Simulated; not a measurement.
Al2Pt: the effect of functional

Al2Pt:

```
CELL_PARAMETERS angstrom
0.00000 2.93517 2.93517
2.93517 0.00000 2.93517
2.93517 2.93517 0.00000
ATOMIC_POSITIONS crystal
Pt 0.00000 0.00000 0.00000
Al 0.75000 0.75000 0.75000
Al 0.25000 0.25000 0.25000
```

The cell isn't the ideal one: volume scaled by 0.98.

Alike in all runs:

| Item | Value |
| --- | --- |
| Program | unnamed code |
| Task | single point |
| Potentials or basis | all-electron LAPW, scalar-relativistic |
| Cutoff | 240 eV (chosen from the basis error) |
| Basis error allowed | 0.002 eV/atom |
| k mesh | 8 × 8 × 8 |
| Occupations | fermi-dirac, width 0.05 eV |
| Spin | no spin polarisation |

```tsv
functional	pressure (GPa)
LDA	-1.2
PBEsol	1.9
r2SCAN	?
```

Task: What does the run with functional r2SCAN give?

Result: Pressure 2.7 GPa.

Time and hardware: 3 timed runs behind this (inputs of 3 atoms) took 7.2 to 8.9 s of wall time each, on 2 threads of Arm Neoverse V1. The hosts were shared with other jobs. The program was a development build.
